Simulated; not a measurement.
## TaF5, one structure, two calculations

Cell: a computed structure from the Materials Project (it need not be an observed phase), taken as it stands.

```cif
data_TaF5
_symmetry_space_group_name_H-M 'C2/m'
_symmetry_Int_Tables_number 12
_cell_length_a 9.4681
_cell_length_b 14.3020
_cell_length_c 4.9258
_cell_angle_alpha 90.000
_cell_angle_beta 98.529
_cell_angle_gamma 90.000
loop_
_atom_site_label
_atom_site_type_symbol
_atom_site_symmetry_multiplicity
_atom_site_Wyckoff_symbol
_atom_site_fract_x
_atom_site_fract_y
_atom_site_fract_z
Ta1 Ta 4 h 0.5000 0.7043 0.5000
Ta2 Ta 4 i 0.2610 0.0000 0.2431
F5 F 8 j 0.6294 0.0972 0.8546
F6 F 4 i 0.6533 0.0000 0.3868
F8 F 8 j 0.8775 0.0959 0.6200
F11 F 4 i 0.1276 0.0000 0.9224
F13 F 8 j 0.6212 0.2103 0.3745
F14 F 8 j 0.3873 0.6867 0.1575
```

One atom of each set is listed; the run and its k-mesh use a cell of 24 atoms with edges of 8.58, 8.58, 4.93 Å.

First run. All values are calculated (DFT, PBE, plane waves and PAW, scalar-relativistic, 420 eV cutoff, Γ-centred 3×3×5 k-points, Fermi–Dirac smearing 0.02 eV), not measured.

```json
{"site": "Ta1", "V_zz (10²¹ V/m²)": "-33.6", "η": "0.20"}
{"site": "Ta2", "V_zz (10²¹ V/m²)": "-32.0", "η": "0.30"}
{"site": "F5", "V_zz (10²¹ V/m²)": "4.06", "η": "0.42"}
{"site": "F6", "V_zz (10²¹ V/m²)": "4.14", "η": "0.06"}
{"site": "F8", "V_zz (10²¹ V/m²)": "11.41", "η": "0.27"}
{"site": "F11", "V_zz (10²¹ V/m²)": "4.32", "η": "0.20"}
{"site": "F13", "V_zz (10²¹ V/m²)": "4.15", "η": "0.44"}
{"site": "F14", "V_zz (10²¹ V/m²)": "3.85", "η": "0.20"}
```

Second run. The same atoms and settings, except that the gradients are read without the response of the frozen cores to their surroundings (frozen_core: stored), which the first run includes.

(1) Given the first result, estimate the second.

Answers

(1) 

| site | V_zz | η | change of V_zz |
| --- | --- | --- | --- |
| Ta1 | -30.5 | 0.19 | +3.13 |
| Ta2 | -29.1 | 0.29 | +2.93 |
| F5 | 4.18 | 0.42 | +0.12 |
| F6 | 4.25 | 0.06 | +0.11 |
| F8 | 11.67 | 0.27 | +0.26 |
| F11 | 4.44 | 0.19 | +0.12 |
| F13 | 4.27 | 0.44 | +0.12 |
| F14 | 3.95 | 0.20 | +0.10 |

The largest change of V_zz is on Ta1, from -33.6 to -30.5. In per cent, |V_zz| changes by -9 on Ta, +2 to +3 on F (all sites that start above 0.5).

Without spin–orbit coupling the gradients at and beside Ta can be off by some per cent, at some sites by more.
For the first run: With these PAW files V_zz is typically within 2 to 3 % of all-electron values, but misses above 10 % occur on Ta.

Of two timed runs behind this (inputs of 24 atoms), the shorter took 31 s of wall time and the longer 32 s, on one thread of Intel Xeon 6975P-C (Granite Rapids). Launch command: `dft run input.yaml --threads 1 --pin off --max-ram 2560MiB --backend cpu --events-out ev --progress --plain --runs-dir out`. The hosts were shared, so the times are rough. The program was a development build.
